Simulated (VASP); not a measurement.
# C (Fd-3m) in VASP: a series of runs

The runs below take C through single point, with LDA.

Program: VASP 6.6.1. These are calculated values, not measurements. Logs are shortened: lines on timing, memory, paths and dates and some standing lists are left out, and cuts for length are marked.

**1. The undisturbed crystal**

It takes space group Fd-3m (No. 227, cubic). Conventional cell: a = 3.567 Å, b = 3.567 Å, c = 3.567 Å, α = 90.00°, β = 90.00°, γ = 90.00°. C (site symmetry -43m) has 4 C at 1.54 Å as nearest neighbours.

This isn't the form of C at room conditions, which is graphite.

**2. Single point, LDA (grid = ENCUT=400 dk=0.6 cell=3x3x3 ISMEAR=0 SIGMA=0.05 LREAL=Auto EDIFF=1e-06)**

Contents of INCAR:

```
PREC = Accurate ; ENCUT = 400
EDIFF = 1E-6 ; ISMEAR = 0
SIGMA = 0.05 ; LREAL = Auto
LASPH = T ; NELM = 120
ALGO = Fast ; ISIF = 2
LWAVE = F ; LCHARG = F
GGA = CA ; NBANDS = 126
NCORE = 1 ; KPAR = 2
```

Contents of KPOINTS:

```
Automatic mesh
0
Gamma
  2 2 2
```

Contents of POSCAR:

```
C
1.0
    0.0000000000      5.3501100000      5.3501100000
    5.3501100000      0.0000000000      5.3501100000
    5.3501100000      5.3501100000      0.0000000000
C
54
Direct
    0.2500000000      0.2500000000      0.2500000000
    0.2500000000      0.2500000000      0.5833333333
    0.2500000000      0.2500000000      0.9166666667
    0.2500000000      0.5833333333      0.2500000000
    0.2500000000      0.5833333333      0.5833333333
    0.2500000000      0.5833333333      0.9166666667
    0.2500000000      0.9166666667      0.2500000000
    0.2500000000      0.9166666667      0.5833333333
    0.2500000000      0.9166666667      0.9166666667
    0.5833333333      0.2500000000      0.2500000000
    0.5833333333      0.2500000000      0.5833333333
    0.5833333333      0.2500000000      0.9166666667
    0.5833333333      0.5833333333      0.2500000000
    0.5833333333      0.5833333333      0.5833333333
    0.5833333333      0.5833333333      0.9166666667
    0.5833333333      0.9166666667      0.2500000000
    0.5833333333      0.9166666667      0.5833333333
    0.5833333333      0.9166666667      0.9166666667
    0.9166666667      0.2500000000      0.2500000000
    0.9166666667      0.2500000000      0.5833333333
    0.9166666667      0.2500000000      0.9166666667
    0.9166666667      0.5833333333      0.2500000000
    0.9166666667      0.5833333333      0.5833333333
    0.9166666667      0.5833333333      0.9166666667
    0.9166666667      0.9166666667      0.2500000000
    0.9166666667      0.9166666667      0.5833333333
    0.9166666667      0.9166666667      0.9166666667
    0.1666666667      0.1666666667      0.1666666667
    0.1666666667      0.1666666667      0.5000000000
    0.1666666667      0.1666666667      0.8333333333
    0.1666666667      0.5000000000      0.1666666667
    0.1666666667      0.5000000000      0.5000000000
    0.1666666667      0.5000000000      0.8333333333
    0.1666666667      0.8333333333      0.1666666667
    0.1666666667      0.8333333333      0.5000000000
    0.1666666667      0.8333333333      0.8333333333
    0.5000000000      0.1666666667      0.1666666667
    0.5000000000      0.1666666667      0.5000000000
    0.5000000000      0.1666666667      0.8333333333
    0.5000000000      0.5000000000      0.1666666667
    0.5000000000      0.5000000000      0.5000000000
    0.5000000000      0.5000000000      0.8333333333
    0.5000000000      0.8333333333      0.1666666667
    0.5000000000      0.8333333333      0.5000000000
    0.5000000000      0.8333333333      0.8333333333
    0.8333333333      0.1666666667      0.1666666667
    0.8333333333      0.1666666667      0.5000000000
    0.8333333333      0.1666666667      0.8333333333
    0.8333333333      0.5000000000      0.1666666667
    0.8333333333      0.5000000000      0.5000000000
    0.8333333333      0.5000000000      0.8333333333
    0.8333333333      0.8333333333      0.1666666667
    0.8333333333      0.8333333333      0.5000000000
    0.8333333333      0.8333333333      0.8333333333
```

Potentials or basis: VASP PAW LDA potentials, release 64 (C).

Launch:

```
> cat potpaw_LDA.64/C/POTCAR > POTCAR
> mpirun -np 4 vasp_std > vasp.out
```

OUTCAR:

```text
PREC = Accurate
   ENCUT = 400
   EDIFF = 1E-6
   ISMEAR = 0
   LREAL = Auto
   LASPH = T
   NELM = 120
   ISIF = 2
   GGA = CA

 Found      3 irreducible k-points:

 Following reciprocal coordinates:
            Coordinates               Weight
  0.000000  0.000000  0.000000      1.000000
  0.500000  0.000000  0.000000      4.000000
  0.500000  0.500000  0.000000      3.000000
   k-points           NKPTS =      3   k-points in BZ     NKDIM =      3   number of bands    NBANDS=    126
   number of dos      NEDOS =    301   number of ions     NIONS =     54
   total plane-waves  NPLWV = 125000
   dimension x,y,z NGX =    50 NGY =   50 NGZ =   50
   dimension x,y,z NGXF=   100 NGYF=  100 NGZF=  100
   ions per type =              54
   NGX,Y,Z   is equivalent  to a cutoff of  10.99, 10.99, 10.99 a.u.
   NGXF,Y,Z  is equivalent  to a cutoff of  21.97, 21.97, 21.97 a.u.
 SYSTEM =  unknown system
   PREC   = accura    normal or accurate (medium, high low for compatibility)
   ISTART =      0    job   : 0-new  1-cont  2-samecut
   ICHARG =      2    charge: 1-file 2-atom 10-const
   ISPIN  =      1    spin polarized calculation?
   LNONCOLLINEAR =      F non collinear calculations
   LSORBIT =      F    spin-orbit coupling
   LASPH  =      T    aspherical Exc in radial PAW
   ENCUT  =  400.0 eV  29.40 Ry    5.42 a.u.  12.34 12.34 12.34*2*pi/ulx,y,z
   NELM   =    120;   NELMIN=  2; NELMDL= -5     # of ELM steps
   EDIFF  = 0.1E-05   stopping-criterion for ELM
   LREAL  =      T    real-space projection
   EDIFFG = 0.1E-04   stopping-criterion for IOM
   NSW    =      0    number of steps for IOM
   IBRION =     -1    ionic relax: 0-MD 1-quasi-New 2-CG
   NFREE  =      0    steps in history (QN), initial steepest desc. (CG)
   ISIF   =      2    stress and relaxation
   ISYM   =      2    0-nonsym 1-usesym 2-fastsym
   POTIM  = 0.5000    time-step for ionic-motion
   TEBEG  =    0.0;   TEEND  =   0.0 temperature during run
   PSTRESS=    0.0 pullay stress
   NELECT =     216.0000    total number of electrons
   NUPDOWN=      -1.0000    fix difference up-down
   EMIN   =  10.00;   EMAX   =-10.00  energy-range for DOS
   EFERMI =   0.00;   METHOD = LEGACY
   ISMEAR =     0;   SIGMA  =   0.05  broadening in eV -4-tet -1-fermi 0-gaus
   EFERMI_NEDOS =   21; number of points for ismear=-14 and -15
   IALGO  =     68    algorithm
   IMIX   =      4    mixing-type and parameters
     AMIX     =   0.40;   BMIX     =  1.00
     AMIX_MAG =   1.60;   BMIX_MAG =  1.00
  volume/ion in A,a.u.               =       5.67        38.28
  Fermi-wavevector in a.u.,A,eV,Ry     =   1.457203  2.753714 28.891161  2.123440
  Thomas-Fermi vector in A             =   2.574032
   LORBIT       =      0    0 simple, 1 ext, 2 COOP (PROOUT), +10 PAW based schemes
   GGA     = CA    functional components
   LHFCALC =     F    Hartree Fock is set to
   AEXX    =    0.0000 exact exchange contribution
   IVDW    =     0    specifies the selected vdW correction
   LEPSILON=     F    determine dielectric tensor
   LRPA    =     F    only Hartree local field effects (RPA)
 non-spin polarized calculation
 RMM-DIIS sequential band-by-band and
 Gauss-broadening in eV      SIGMA  =   0.05
  energy-cutoff  :      400.00
  volume of cell :      306.28
 maximum number of plane-waves:      5601
 NGX is ok and might be reduce to    50
   NGX = 25   NGY = 25   NGZ = 25

 number of electron     216.0000000 magnetization

 Free energy of the ion-electron system (eV)
  ---------------------------------------------------
  ext. energy  EPLUGINS =         0.00000000
  ---------------------------------------------------
  free energy    TOTEN  =      -546.40054373 eV

  energy without entropy =     -546.40054373  energy(sigma->0) =     -546.40054373

 E-fermi :  10.0306     XC(G=0): -13.4991

 val. band max:        9.7469526056   @ k =   0.0000   0.0000   0.0000
 cond. band min:      13.8508053196   @ k =   0.0000   0.0000   0.0000
 fundamental gap:      4.1038527139
 Fermi energy:        10.0306265193

 k-point     1 :       0.0000    0.0000    0.0000
  band No.  band energies     occupation
      1     -11.5967      2.00000
      2      -8.5787      2.00000
      3      -8.5787      2.00000
      4      -8.5787      2.00000
      5      -8.5787      2.00000
      6      -8.5787      2.00000
[... 112 lines left out ...]
    119      16.0121      0.00000
    120      16.0121      0.00000

 k-point     2 :       0.5000    0.0000    0.0000
  band No.  band energies     occupation
      1     -10.8303      2.00000
      2     -10.8303      2.00000
      3      -8.8185      2.00000
      4      -8.8185      2.00000
      5      -8.8185      2.00000
      6      -8.8185      2.00000
[... 112 lines left out ...]
    119      15.7052      0.00000
    120      15.7052      0.00000

 k-point     3 :       0.5000    0.5000    0.0000
  band No.  band energies     occupation
      1     -10.5756      2.00000
      2     -10.5756      2.00000
      3      -9.5677      2.00000
      4      -9.5677      2.00000
      5      -9.5677      2.00000
      6      -9.5677      2.00000
[... 112 lines left out ...]
    119      16.8014      0.00000
    120      16.8256      0.00000
 [bands above 120 left out]

------------------------ aborting loop because EDIFF is reached ----------------------------------------

  FORCE on cell =-STRESS in cart. coord.  units (eV):
  Direction    XX          YY          ZZ          XY          YZ          ZX
  --------------------------------------------------------------------------------------
  -------------------------------------------------------------------------------------
  Total      -29.6661546    -29.6661546    -29.6661546     -0.0000000     -0.0000000      0.0000000
  in kB     -155.1864180   -155.1864180   -155.1864180     -0.0000000     -0.0000000      0.0000000
  external PRESSURE =    -155.1864180 kB  Pullay stress =       0.0000000 kB

 VOLUME and BASIS-vectors are now :
 -----------------------------------------------------------------------------
  energy-cutoff  :      400.00
  volume of cell :      306.28
      direct lattice vectors                 reciprocal lattice vectors
     0.000000000  5.350110000  5.350110000    -0.093456022  0.093456022  0.093456022
     5.350110000  0.000000000  5.350110000     0.093456022 -0.093456022  0.093456022
     5.350110000  5.350110000  0.000000000     0.093456022  0.093456022 -0.093456022

 POSITION                                       TOTAL-FORCE (eV/Angst)
 -----------------------------------------------------------------------------------
      2.67505      2.67505      2.67505         0.000000      0.000000      0.000000
      4.45842      4.45842      2.67505         0.000000      0.000000      0.000000
      6.24180      6.24180      2.67505         0.000000      0.000000      0.000000
      4.45842      2.67505      4.45842         0.000000      0.000000      0.000000
      6.24179      4.45842      4.45842         0.000000      0.000000      0.000000
      8.02516      6.24180      4.45842         0.000000     -0.000000      0.000000
[... 46 lines left out ...]
      7.13348      7.13348      8.91685        -0.000000     -0.000000     -0.000000
      8.91685      8.91685      8.91685        -0.000000     -0.000000     -0.000000
 -----------------------------------------------------------------------------------
    total drift:                                0.000002      0.000002      0.000003

  FREE ENERGIE OF THE ION-ELECTRON SYSTEM (eV)
  ---------------------------------------------------
  free  energy   TOTEN  =      -546.4005437325 eV

  energy  without entropy=     -546.4005437325  energy(sigma->0) =     -546.40054373
```

Run time: 50 s. Hardware: 4 MPI ranks of Intel Xeon Platinum 8488C (Sapphire Rapids), shared host; peak memory 0.24 GiB.

The run converged, but some of its settings lie outside the range that counts as converged, so its numbers aren't taken as properties of the crystal.

Results:

```
Free energy            : -546.4005 eV
Band gap on the k mesh : 4.10 eV
```

Caveat: the k mesh is coarse (spacing up to 0.51 Å⁻¹), so the values aren't converged; the cutoff is under 1.25 times the usual one of these potentials, so pressure, stress and relaxed cells hold a basis-set (Pulay) error.

**3. Single point, LDA (grid = ENCUT=400 dk=1.6 cell=2x2x1 ISMEAR=0 SIGMA=0.05 LREAL=Auto EDIFF=1e-06)**

Contents of INCAR:

```
SYSTEM = C
PREC = Accurate ; ENCUT = 400
EDIFF = 1E-6 ; ISMEAR = 0
SIGMA = 0.05 ; LREAL = Auto
LASPH = .True. ; NELM = 120
ALGO = Fast ; ISIF = 2
LWAVE = .False. ; LCHARG = .False.
GGA = CA ; NBANDS = 24
```

Contents of KPOINTS:

```
Automatic mesh
0
Gamma
  2 2 2
  0 0 0
```

Contents of POSCAR:

```
C
1.0
    0.0000000000      3.5667400000      3.5667400000
    3.5667400000      0.0000000000      3.5667400000
    1.7833700000      1.7833700000      0.0000000000
C
8
Direct
    0.3750000000      0.3750000000      0.7500000000
    0.3750000000      0.8750000000      0.7500000000
    0.8750000000      0.3750000000      0.7500000000
    0.8750000000      0.8750000000      0.7500000000
    0.2500000000      0.2500000000      0.5000000000
    0.2500000000      0.7500000000      0.5000000000
    0.7500000000      0.2500000000      0.5000000000
    0.7500000000      0.7500000000      0.5000000000
```

Potentials or basis: VASP PAW LDA potentials, release 64 (C).

Launch:

```
> cat potpaw_LDA.64/C/POTCAR > POTCAR
> mpirun -np 1 vasp_std > vasp.out
```

Run time: 7.8 s. Hardware: 1 thread of Intel Xeon Platinum 8488C (Sapphire Rapids), shared host; peak memory 0.12 GiB.

The run converged, but some of its settings lie outside the range that counts as converged, so its numbers aren't taken as properties of the crystal.

Results:

| Property | Result |
| --- | --- |
| Free energy | -78.4854 eV |
| Band gap on the k mesh | 4.34 eV |

Caveat: the k mesh is coarse (spacing up to 1.53 Å⁻¹), so the values aren't converged; the cutoff is under 1.25 times the usual one of these potentials, so pressure, stress and relaxed cells hold a basis-set (Pulay) error; the result breaks the symmetry of the cell; the run breaks the cell's symmetry a little.

**4. The reference run**

An earlier run on the cell as given: functional PBE; potentials or basis VASP PAW PBE potentials, release 64 (C); cutoff 520 eV; k mesh 13 × 13 × 13; occupations fermi-dirac, width 0.05 eV; no spin polarisation.

- Pressure: 2.5 GPa
- Band gap on the k mesh: 4.14 eV, indirect (least direct gap 5.59 eV)
